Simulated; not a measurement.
Crystal: YZn.

```
CELL_PARAMETERS angstrom
3.56000 0.00000 0.00000
0.00000 3.56000 0.00000
0.00000 0.00000 3.56000
ATOMIC_POSITIONS crystal
Y 0.00000 0.00000 0.00000
Zn 0.50000 0.50000 0.50000
```

* Program: an electronic-structure code
* Task: relaxation of cell and atoms
* Functional: PBEsol
* Potentials or basis: built-in PAW
* Cutoff: 420 eV (not typed: the program's choice for these potentials)
* k mesh: 8 × 8 × 8
* Occupations: fermi-dirac, width 0.05 eV
* Spin: no spin polarisation

At the start: volume 22.56 Å³/atom.

How do energy, volume and symmetry change on relaxing?

It ends after 4 steps and the volume is 21.87 Å³/atom (-3.1 %); space group Pm-3m (No. 221, to 0.05 Å).

The path:
| step | energy change (eV) | largest force (eV/Å) | volume (Å³) |
| --- | --- | --- | --- |
| 1 | 0.0000 | 0.0000 | 45.12 |
| 2 | -0.0078 | 0.0000 | 43.14 |
| 3 | -0.0092 | 0.0000 | 43.73 |
| 4 | -0.0090 | 0.0000 | 43.73 |

Final structure:
```
Y Zn
1.0
     3.52319    0.00000    0.00000
     0.00000    3.52319    0.00000
     0.00000    0.00000    3.52319
Y Zn
1 1
Direct
  0.00000 0.00000 0.00000
  0.50000 0.50000 0.50000
```

Caveat: the plane-wave basis is chosen anew once the cell has moved, so the energies of steps on either side of that aren't comparable; the PAW data sets come from PBE, with cores solved anew for the run's functional, which leaves a small shift of forces and pressure.

Time and hardware: the PBEsol cell relaxation behind this (2 atoms in its input) took 1.9 s (wall time) on 2 threads of Intel Xeon 6975P-C (Granite Rapids), with a peak memory of 0.37 GiB. Launch command: `dft run input.yaml --threads 2 --pin off --max-ram 5632MiB --backend cpu --events-out ev --progress --plain --runs-dir out`. The host was shared, so the time is rough. The program was a development build.
